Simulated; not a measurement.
Input file:

```yaml
crystal:
  lattice:
    - [3.7955483192, 0.0, 0.0]
    - [0.0, 3.7955483192, 0.0]
    - [0.0, 0.0, 3.7955483192]
  atoms:
    - { symbol: Sr, position: [0.5, 0.5, 0.5] }
    - { symbol: Cr, position: [0.0, 0.0, 0.0], spin: 2.17 }
    - { symbol: O, position: [0.5, 0.0, 0.0], spin: -0.14 }
    - { symbol: O, position: [0.0, 0.5, 0.0], spin: -0.14 }
    - { symbol: O, position: [0.0, 0.0, 0.5], spin: -0.14 }
basis:
  ecutwfc: 420
kpoints:
  mp_grid: { grid: [10, 10, 10] }
hamiltonian:
  xc: pbe
  hubbard: { sites: [{ species: Cr, l: d, u_eff: 3.7 }] }
scf:
  occupations: { method: gaussian, width: 0.1 }
output:
  forces: true
  stress: true
  eigenvalues: true
  populations: true
magnetization:
  spin_polarized: true
```

Launched with
```bash
dft run input.yaml --threads 2 --pin off --max-ram 5120MiB --backend cpu --events-out ev --progress --plain --runs-dir out
```

These are results of DFT PBE+U, scalar-relativistic, plane waves, PAW, not measurements.

Abridged output (final results; tables in files aren't shown):

```
an SCF along what the orbitals of the run's state read of its open shells (or to have them read: on a GPU, or by another smearing), with 44 of the crystal's symmetry operations given up (282 k-points in place of 56), reached no lower state that the run goes on to. This is no proof of a minimum
SCF converged after 2 iterations
Magnetization: 2.0000 μB (22.0000 up, 20.0000 down)
Absolute magnetization: 2.5517 μB (∫|ρ↑−ρ↓|, with the PAW one-centre terms)
Spin contamination: 0.1786 ħ² per cell (⟨S²⟩ above its minimum at these occupations)
Per-site moments (μB) at R_I (Å): [(0.00129788, 1.10709140), (1.84436236, 0.78283184), (-0.08325780, 0.78283184), (-0.08325780, 0.78283184), (-0.08325780, 0.78283184)]
Free energy (F): -8625.339307 eV
Harris-Foulkes:  -8625.339307 eV  (|F-HF|=3.97e-10)
Internal energy: -8625.324872 eV  (E = F + TS)
E sigma→0 (E₀):  -8625.332090 eV
Entropy (-TS):   -0.014436 eV (-2.887 meV/atom)
Fermi energy:    11.409022 eV
--- Per-component energies (eV) ---
  E_band       = -244.714129
  E_kinetic    = 1117.154706
  E_local      = -3108.395730  (includes V_loc(G=0)·N_el)
  E_nonlocal   = 423.160347
  E_hartree    = 1166.789680
  E_xc         = -537.186135
  E_vxc        = -626.543133  (∫ρ·V_xc dr)
  E_hubbard    = 3.062297  (on-site DFT+U / exact-exchange correction)
  E_vhub       = -1.939951  (the Hubbard potential's part of the band-sum identity)
  E_paw        = -4361.420022  (= ΣΔE_a)
  E_vpaw       = -381.738500  (= ΣTr[D̂ρ^β])
  E_aug_tail   = 0.008050  (compensation charges beyond the density's cutoff)
  E_ewald      = -3328.498063
  E_smearing   = -0.014436  (= −TS)
--- Forces (eV/Å), atoms counted from 1 ---
  atom   1  Sr     0.00000000     0.00000000     0.00000000
  atom   2  Cr     0.00000000     0.00000000     0.00000000
  atom   3  O      0.00000000     0.00000000     0.00000000
  atom   4  O      0.00000000     0.00000000     0.00000000
  atom   5  O      0.00000000     0.00000000     0.00000000
--- Stress (GPa, compression-positive) ---
       10.691311       0.179373       0.179373
        0.179373      10.691311       0.179373
        0.179373       0.179373      10.691311
  P = ⅓ Tr σ = 10.6913 GPa (106.913 kbar)
--- Band table (eV; the first three rows and the last of 232) ---
  k-point 0 ↑: bands = ["-61.9200", "-33.3200", "-33.1845", "-33.1845", "-21.3424", "-6.9870", "-5.5342", "-5.5342", "-3.3808", "-3.3654", "-3.3654", "7.4490", "7.4706", "7.4706", "8.2530", "8.2530", "9.0656", "9.7873", "9.7935", "9.7935", "10.6469", "10.6469", "10.6609", "12.7098", "12.7098", "16.6826", "16.6826", "18.0981"]
  k-point 1 ↑: bands = ["-61.9200", "-33.3204", "-33.1853", "-33.1844", "-21.3388", "-6.9863", "-5.5696", "-5.5297", "-3.3699", "-3.3594", "-3.2903", "7.2869", "7.4195", "7.4283", "8.1118", "8.1952", "8.8725", "9.6876", "9.9305", "10.0046", "10.2461", "10.6803", "10.7133", "12.7141", "13.1454", "16.8629", "16.8811", "18.3454"]
  k-point 2 ↑: bands = ["-61.9199", "-33.3213", "-33.1874", "-33.1842", "-21.3295", "-6.9989", "-5.6253", "-5.5181", "-3.3525", "-3.3436", "-3.1029", "6.8487", "7.2778", "7.3527", "7.8508", "7.9893", "8.6869", "9.4375", "9.5482", "10.1131", "10.1775", "10.8599", "10.9827", "12.7240", "13.9148", "17.3680", "17.3960", "19.0269"]
  k-point 115 ↓: bands = ["-59.5244", "-31.1433", "-30.7940", "-30.7940", "-21.2479", "-5.6521", "-5.6427", "-5.6427", "-3.7155", "-3.6931", "-3.6931", "5.2929", "6.5424", "6.5424", "7.3369", "7.4490", "7.4490", "10.9140", "10.9140", "11.0067", "15.2832", "15.7134", "15.7134", "18.2508", "18.2508", "18.4295", "18.4628", "18.4628"]
Occupation matrices written to <dir>
--- Löwdin populations: 5 sites ---
  site symbol q [e]    m [muB]
     0     Sr      8.2520     0.0205
     1     Cr     12.7672     2.2180
     2      O      6.8721    -0.0970
     3      O      6.8721    -0.0970
     4      O      6.8721    -0.0970
  spilling = 0.008675 (of n_electrons = 42.000000)
```

Self-consistency was reached.

Time: 3.8 min on 2 threads of Arm Neoverse V2, on a shared host, peak memory 2.3 GiB.

The state reached may not be the lowest one. The cell holds one magnetic atom, so it can only be ferromagnetic; an antiferromagnetic order may lie lower.